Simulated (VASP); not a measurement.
**SrNbO3 under changes of volume**

One of the cells (12.967 Å³/atom); the others are scaled copies at fixed shape and fractional positions:

```xyz
5
Lattice="4.0173 0.0000 0.0000 0.0000 4.0173 0.0000 0.0000 0.0000 4.0173" Properties=species:S:1:pos:R:3 pbc="T T T"
Nb    0.0000    0.0000    0.0000
Sr    2.0087    2.0087    2.0087
O     2.0087    0.0000    0.0000
O     0.0000    0.0000    2.0087
O     0.0000    2.0087    0.0000
```

The cell comes from a database or a generator and needn't be the stable form of this composition.

- Program: VASP 6.6.1
- Functional: PBEsol
- Potentials or basis: VASP PAW PBE potentials, release 64 (Nb_sv, Sr_sv, O)
- Cutoff: 520 eV
- k mesh: 6 × 6 × 6
- Occupations: fermi-dirac, width 0.05 eV
- Spin: no spin polarisation

```tsv
volume (Å³/atom)	energy over the lowest point (meV/atom)	pressure (GPa)
12.448	14.16	8.6
12.707	?	?
12.967	0.00	0.1
13.226	2.48	-3.5
13.485	10.45	-6.7
```

Q: What does the run at 12.707 Å³/atom give?

A: Energy over the lowest point 3.66 meV/atom; pressure 4.1 GPa.

Worked out: A Birch-Murnaghan fit of order 2 (a polynomial in V^(-2/3)) to the other rows has its minimum at 12.99 Å³/atom with B0 = V·E''(V) = 188 GPa. It gives 3.70 meV/atom at 12.707 Å³/atom, against the run's 3.66, and -dE/dV = 4.3 GPa, against 4.1.

Energies are extrapolated to zero smearing.

Caveats: the PAW data sets were made with another functional, which shifts forces and pressure a little; an odd number of electrons without spin polarisation forces a metal; a magnetic or distorted state may lie lower.

Cost: 5 timed runs behind this (PBEsol equation of state; inputs of 5 atoms) took 17 to 22 s of wall time each (median 20 s), on 2 MPI ranks of AMD EPYC 7R13 (Zen 3). Launch command: `mpirun -np 2 vasp_std > vasp.out`. The hosts were shared with other jobs, which can slow a run.
